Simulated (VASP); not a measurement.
Crystal: ScPt.

```
Sc Pt
1.0
     3.28943    0.00000    0.00000
     0.00000    3.28943    0.00000
     0.00000    0.00000    3.28943
Sc Pt
1 1
Direct
  0.50000 0.50000 0.50000
  0.00000 0.00000 0.00000
```

The cell comes from a database or a generator and needn't be the stable form of this composition.

* Program: VASP 6.6.1
* Task: relaxation of cell and atoms
* Functional: PBE
* Dispersion: D3(BJ)
* Potentials or basis: VASP PAW PBE potentials, release 64 (Sc_sv, Pt)
* Cutoff: 600 eV
* k mesh: 6 × 6 × 6
* Occupations: gaussian, width 0.1 eV
* Spin: no spin polarisation

At the start: pressure -4.3 GPa; volume 17.80 Å³/atom.

Problem. How do energy, volume and symmetry change on relaxing?

Solution. Over 3 steps the energy falls by 7.3 meV/atom and the volume is 17.28 Å³/atom (-2.9 %); space group Pm-3m (No. 221, to 0.05 Å).

Step by step:
```tsv
step	energy change (eV)	largest force (eV/Å)	pressure (GPa)	volume (Å³)
1	0.0000	0.0000	-4.35	35.59
2	0.0139	0.0000	6.89	33.16
3	-0.0147	0.0000	0.00	34.55
```

Final structure:
```yaml
crystal:
  lattice:
    - [3.25699, 0.00000, 0.00000]
    - [0.00000, 3.25699, 0.00000]
    - [0.00000, 0.00000, 3.25699]
  atoms:
    - { symbol: Sc, position: [0.50000, 0.50000, 0.50000] }
    - { symbol: Pt, position: [0.00000, 0.00000, 0.00000] }
```

Caveat: pairwise dispersion overbinds metals, which lowers pressure and volume.

Time and hardware: the PBE+D3(BJ) cell relaxation behind this (2 atoms in its input) took 26 s of wall time on one MPI rank of Intel Xeon Platinum 8488C (Sapphire Rapids). Command: `mpirun -np 1 vasp_std > vasp.out`. The host was shared with other jobs.
